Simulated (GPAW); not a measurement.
# TaNbW (Fmm2) in GPAW: reference runs

Reference runs on TaNbW: the cell as given.

Program: GPAW 26.7.0. These are calculated values, not measurements. Logs are shortened: lines on timing, memory, paths and dates and some standing lists are left out, and cuts for length are marked. The log counts tension as positive stress, the text compression.

### 1 Starting point

It takes space group Fmm2 (No. 42, orthorhombic). Conventional cell: a = 3.232 Å, b = 4.674 Å, c = 13.761 Å, α = 90.00°, β = 90.00°, γ = 90.00°. W (site symmetry mm2) is surrounded by 2 Ta at 2.75 Å and 2 Nb at 2.78 Å and 4 W at 2.84 Å. Ta (site symmetry mm2) has 2 W at 2.75 Å and 4 Ta at 2.84 Å and 2 Nb at 2.89 Å as nearest neighbours. Nb (site symmetry mm2) is surrounded by 2 W at 2.78 Å and 4 Nb at 2.84 Å and 2 Ta at 2.89 Å.

The cell comes from a database or a generator and needn't be the stable form of this composition.

### 2 Single point, PBEsol

run.py

```python
from ase import Atoms
from ase.dft.bandgap import bandgap
from ase.io import write
from ase.units import Bohr, GPa
from gpaw import GPAW, PW, setup_paths
from gpaw.elf import elf_from_dft_calculation

setup_paths.insert(0, '.')

atoms = Atoms(['W', 'Ta', 'Nb'],
              cell=[[0.0, 2.33712389, 6.88074418],
                    [1.61582186, 0.0, 6.88074418],
                    [1.61582186, 2.33712389, 0.0]],
              scaled_positions=[[0.33238579, 0.33238579, 0.66761421],
                                [0.67105515, 0.67105515, 0.32894485],
                                [0.99656206, 0.99656206, 0.00343794]],
              pbc=True)

calc = GPAW(mode=PW(600),
            xc='PBEsol',
            kpts={'size': (10, 10, 10), 'gamma': True},
            occupations={'name': 'fermi-dirac', 'width': 0.05},
            nbands=37,
            convergence={'density': 1e-05, 'energy': 1e-05},
            maxiter=150,
            txt='gpaw.txt')
atoms.calc = calc
energy = atoms.get_potential_energy()
forces = atoms.get_forces()
stress = atoms.get_stress()
calc.write('gs.gpw')
write('result.traj', atoms)
print(f'Energy: {energy:.6f} eV')
print('Forces (eV/A):')
print(forces.round(4))
print('Stress (GPa):', (stress / GPa).round(3))
print('Fermi level:', round(calc.get_fermi_level(), 4), 'eV')
print(f'Gap: {bandgap(calc)[0]:.4f} eV, direct: {bandgap(calc, direct=True)[0]:.4f} eV')

# fields on the real-space grid
write('density.cube', atoms, data=calc.get_pseudo_density() * Bohr**3)
write('potential.cube', atoms, data=calc.get_electrostatic_potential())
write('elf.cube', atoms, data=elf_from_dft_calculation(calc).data)
```

Potentials or basis: PAW data sets generated in the run's folder for this functional, pw.

Command:

```console
$ gpaw-setup -f PBEsol Nb Ta W
$ OMP_NUM_THREADS=1 python run.py
```

gpaw.txt:

```text
__  _  _
 | _ |_)|_||  |
 |__||  | ||/\| - 26.7.0

Input parameters:
  mode=PW(ecut=600.0),
  convergence={'density': 1e-05, 'energy': 1e-05},
  kpts=MonkhorstPack(size=(10, 10, 10), gamma=True),
  maxiter=150,
  nbands=37,
  occupations=Occupations(name='fermi-dirac', width=0.05),
  xc=XC(name='PBEsol')

Diagonalizing LCAO Hamiltonian
Converting LCAO to pw mode

       Nb

       Ta

       W

Atoms  # Å, Bohr magnetons
|   | symbol |        x |        y |         z |    initial magnetic moments |
|---|--------|----------|----------|-----------|-----------------------------|
| 0 |      W | 1.615822 | 2.337124 |  4.574123 | ( 0.0000,  0.0000,  0.0000) |
| 1 |     Ta | 1.615822 | 2.337124 |  9.234718 | ( 0.0000,  0.0000,  0.0000) |
| 2 |     Nb | 1.615822 | 2.337124 | 13.714177 | ( 0.0000,  0.0000,  0.0000) |

Unit cell  # Å
| periodic |        x |        y |        z |  lengths |    angles |
|----------|----------|----------|----------|----------|-----------|
|      yes | 0.000000 | 2.337124 | 6.880744 | 7.266828 | 82.529826 |
|      yes | 1.615822 | 0.000000 | 6.880744 | 7.067922 | 74.660053 |
|      yes | 1.615822 | 2.337124 | 0.000000 | 2.841308 | 22.810121 |

Number of symmetries: 4
Symmetry operations  # r_c * U_cc + t_c -> r_c
|   | kind |            matrix            |
|---|------|------------------------------|
| 0 |  σ   |  1, 0, 0,  1, 0,-1,  1,-1, 0 |
| 1 |  E   |  1, 0, 0,  0, 1, 0,  0, 0, 1 |
| 2 |  C2  |  0, 1,-1,  1, 0,-1,  0, 0,-1 |
| 3 |  σ   |  0, 1,-1,  0, 1, 0, -1, 1, 0 |

BZ-sampling:
  Number of BZ points: 1000
  Number of IBZ points: 171

  Monkhorst-Pack size: [10, 10, 10]
  Monkhorst-Pack shift: [0.05, 0.05, 0.05]

K-points  # in reciprocal-cell coordinates
|     |                                coordinates |     weight |
|-----|--------------------------------------------|------------|
|   0 | (  0.00000000,   0.00000000,   0.00000000) | 0.00100000 |
|   1 | (  0.00000000,   0.10000000,   0.10000000) | 0.00200000 |
|   2 | (  0.00000000,   0.20000000,   0.20000000) | 0.00200000 |
|   3 | (  0.00000000,   0.30000000,   0.30000000) | 0.00200000 |
|   4 | (  0.00000000,   0.40000000,   0.40000000) | 0.00200000 |
|   5 | (  0.00000000,   0.50000000,   0.50000000) | 0.00100000 |
|   6 | (  0.10000000,  -0.40000000,   0.50000000) | 0.00200000 |
|   7 | (  0.10000000,   0.00000000,   0.10000000) | 0.00200000 |
|   8 | (  0.10000000,   0.10000000,   0.00000000) | 0.00200000 |
|   9 | (  0.10000000,   0.10000000,   0.10000000) | 0.00800000 |
| ... |                                            |            |
| 170 | (  0.50000000,   0.50000000,   0.50000000) | 0.00400000 |

Plane wave coefficients: 1760
Cutoff: 600.0 eV

Spin-components: 1 (collinear spins)
Bands:           37
Projectors:      18
Spin-degeneracy: 2
Datatype:        complex128

Parallelization:
  kpt:    1
  domain: 1
  band:   1

Density:
  Valence electrons: 40.0
  Components: 1
  Grid points: [42 42 42]
  Charge: 0.0  # |e|

Potential:
  Grid points: [42 42 42]

species:
  W:
    name:    Tungsten
    Z:       74.0
    valence: 14
    core:    60
    charge:  0.0  # [|e|]
    compensation charges:
      type: gauss
      rc: 0.40  # [Å]
      lmax: 2
    cutoffs:
      filter: 2.36  # [Å]
      core: 3.02  # [Å]
    projectors
    | kind |    occ | energy [eV] | rcut [Å] |
    |------|--------|-------------|----------|
    |   5s |  2.000 |     -78.864 |    1.344 |
    |   6s |  2.000 |      -5.730 |    1.344 |
    |   5p |  6.000 |     -43.252 |    1.355 |
    |   6p |  0.000 |      -1.338 |    1.355 |
    |   5d |  4.000 |      -4.526 |    1.228 |
    |    d |        |      22.686 |    1.228 |

    Using partial waves for W as LCAO basis

  Ta:
    name:    Tantalum
    Z:       73.0
    valence: 13
    core:    60
    charge:  0.0  # [|e|]
    compensation charges:
      type: gauss
      rc: 0.42  # [Å]
      lmax: 2
    cutoffs:
      filter: 2.36  # [Å]
      core: 3.45  # [Å]
    projectors
    | kind |    occ | energy [eV] | rcut [Å] |
    |------|--------|-------------|----------|
    |   5s |  2.000 |     -72.818 |    1.365 |
    |   6s |  2.000 |      -5.457 |    1.365 |
    |   5p |  6.000 |     -39.444 |    1.349 |
    |   6p |  0.000 |      -1.369 |    1.349 |
    |   5d |  3.000 |      -3.632 |    1.307 |
    |    d |        |      23.579 |    1.307 |

    Using partial waves for Ta as LCAO basis

  Nb:
    name:    Niobium
    Z:       41.0
    valence: 13
    core:    28
    charge:  0.0  # [|e|]
    compensation charges:
      type: gauss
      rc: 0.40  # [Å]
      lmax: 2
    cutoffs:
      filter: 2.35  # [Å]
      core: 1.51  # [Å]
    projectors
    | kind |    occ | energy [eV] | rcut [Å] |
    |------|--------|-------------|----------|
    |   4s |  2.000 |     -58.318 |    1.323 |
    |   5s |  1.000 |      -4.011 |    1.323 |
    |   4p |  6.000 |     -34.497 |    1.323 |
    |   5p |  0.000 |      -1.086 |    1.323 |
    |   4d |  4.000 |      -3.056 |    1.244 |
    |    d |        |      24.155 |    1.244 |

    Using partial waves for Nb as LCAO basis

Reference energy: -966537.523481  # eV

eigensolver:
  PPCG
  Converge bands: occupied
  niter=2

density mixing:
  MSR1-Mixer
  Pratt-step length: 0.05
  Maximum mixing coefficient: 0.75
  Old densities: 10
  SVD Regularization: 0.005
  Good broyden scale: 1.0
  Trust region scale: 1.0
  Backstep threshold: 4.0
  History deletion threshold: 6.0
  Fourier metric: weight=20.0, sigma=0.015

occupation numbers:
  Fermi-Dirac:
    width: 0.0500  # eV

poisson solver:
  ecut: 4800.0  # eV

xc functional:
  name: PBEsol with 2 nearest neighbor stencil

convergence criteria:
- Maximum integral of absolute [dens]ity change: 1e-05 electrons / valence electron
- Maximum [total energy] change in last 3 cyles: 1e-05 eV / valence electron
- Maximum integral of absolute [eigenst]ate change: 4e-08 eV^2 / valence electron
maximum number of iterations: 150

SCF iterations
|iter     | |      energy | eigst |  dens |
|---------|-|-------------|-------|-------|
|iter:   1| |  -35.530581 | +0.04 |       |
|iter:   2| |  -35.056011 | -2.36 | -1.15 |
|iter:   3| |  -34.500436 | -1.95 | -1.19 |
|iter:   4| |  -34.179131 | -1.79 | -1.39 |
|iter:   5| |  -34.155815 | -3.43 | -1.86 |
|iter:   6| |  -34.181692 | -3.46 | -2.14 |
|iter:   7| |  -34.153234 | -3.65 | -1.98 |
|iter:   8| |  -34.153458 | -4.98 | -2.82 |
|iter:   9| |  -34.153460c| -6.82 | -3.81 |
|iter:  10| |  -34.153462c| -7.71c| -4.17 |
|iter:  11| |  -34.153462c| -7.63c| -4.74 |
|iter:  12| |  -34.153462c| -8.55c| -5.33c|

Converged in 12 steps
Energy contributions relative to reference atoms: (reference = -966537.523481)

Energy contributions:
  Kinetic:           4.363831
  Coulomb:         -11.726332
  Zero:             -0.358746
  External:          0.000000
  Xc:              -26.417294
  Entropy:          -0.029841
  Spinorbit:         0.000000
  ----------------------------
  Free energy:     -34.168382
  Extrapolated:    -34.153462

dipole moment: (0.000001, 0.000002, 50.028346)  # |e|*Ang

Fermi level: 12.084
Eigenvalues  # (at kpt = [0.000, 0.000, 0.000])
| band index |      eig [eV] | occ [0-2] |
|------------|---------------|-----------|
|          0 |       -61.086 |     2.000 |
|        ... |               |           |
|         10 |       -17.674 |     2.000 |
|         11 |       -17.472 |     2.000 |
|         12 |         4.352 |     2.000 |
|         13 |         7.100 |     2.000 |
|         14 |         8.147 |     2.000 |
|         15 |        10.257 |     2.000 |
[... 8 lines left out ...]
|         24 |        15.154 |     0.000 |
|         25 |        15.743 |     0.000 |
|        ... |               |           |
|         36 |        32.885 |     0.000 |

No gap
No difference between direct/indirect transitions

Forces  # eV/Ang
|       x |       y |        z |
|---------|---------|----------|
| 0.00000 | 0.00000 |  0.18156 |  # W    0
| 0.00000 | 0.00000 | -0.14574 |  # Ta   1
| 0.00000 | 0.00000 | -0.03579 |  # Nb   2

Stress tensor  # eV/Ang^3
|        x |         y |         z |
|----------|-----------|-----------|
| 0.032105 |  0.000000 |  0.000000 |
| 0.000000 |  0.042536 | -0.000000 |
| 0.000000 | -0.000000 |  0.038997 |

# Writing to gs.gpw (mode='')
```

Run time: 15 min. Hardware: 1 thread of Arm Neoverse V2, shared host; peak memory 0.58 GiB.

Results:

| Property | Result |
| --- | --- |
| Free energy | -34.1684 eV |
| Pressure | -6.1 GPa |
| Largest force | 0.182 eV/Å |
| Band gap on the k mesh | none (metal or under the smearing width) |

Forces in eV/Å, atoms in the order of the input:
```
W    0.000  0.000  0.182
Ta   0.000  0.000 -0.146
Nb   0.000  0.000 -0.036
```

Stress tensor (GPa, compression positive):
```
-5.14  0.00  0.00
 0.00 -6.82  0.00
 0.00  0.00 -6.25
```

Caveat: the program warned that so skewed a cell can give wrong results. Spin-orbit coupling is left out, which matters for the levels of Ta, W.
